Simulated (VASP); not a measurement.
The system is CaNi2.

```
CELL_PARAMETERS angstrom
0.00000 3.56266 3.56266
3.56266 0.00000 3.56266
3.56266 3.56266 0.00000
ATOMIC_POSITIONS crystal
Ni 0.12500 0.12500 0.62500
Ni 0.12500 0.62500 0.12500
Ni 0.62500 0.12500 0.12500
Ni 0.12500 0.12500 0.12500
Ca 0.75000 0.75000 0.75000
Ca 0.50000 0.50000 0.50000
```

The cell is a database's computed one.

- Program: VASP 6.6.1
- Task: relaxation of cell and atoms
- Functional: revPBE
- Potentials or basis: VASP PAW PBE potentials, release 64 (Ni, Ca_sv)
- Cutoff: 600 eV
- k mesh: 7 × 7 × 7
- Occupations: fermi-dirac, width 0.05 eV
- Spin: collinear spin, ferromagnetic start
- Starting moments: [1.0, 1.0, 1.0, 1.0, 0.0, 0.0] μB

At the start: pressure 6.0 GPa; volume 15.07 Å³/atom.

Problem. Where does the relaxation end?

Solution. Over 3 steps the energy falls by 17.3 meV/atom and the volume is 16.05 Å³/atom (+6.5 %); space group Fd-3m (No. 227, to 0.05 Å); moment 0.00 μB per cell.

Step by step:
| step | energy change (eV) | largest force (eV/Å) | pressure (GPa) | volume (Å³) |
| --- | --- | --- | --- | --- |
| 1 | 0.0000 | 0.0000 | 5.98 | 90.44 |
| 2 | -0.0965 | 0.0000 | -1.37 | 98.01 |
| 3 | -0.1038 | 0.0000 | 0.01 | 96.31 |

Final structure:
```xyz
6
Lattice="0.0000 3.6382 3.6382 3.6382 0.0000 3.6382 3.6382 3.6382 0.0000" Properties=species:S:1:pos:R:3 pbc="T T T"
Ni    2.7286    2.7286    0.9095
Ni    2.7286    0.9095    2.7286
Ni    0.9095    2.7286    2.7286
Ni    0.9095    0.9095    0.9095
Ca    5.4573    5.4573    5.4573
Ca    3.6382    3.6382    3.6382
```

Caveat: the PAW data sets were made with another functional, which shifts forces and pressure a little.

The revPBE cell relaxation behind this (6 atoms in its input) took 7 min on one MPI rank of AMD EPYC 9R45 (Zen 5). The command was `mpirun -np 1 vasp_std > vasp.out`. The host was shared with other jobs.
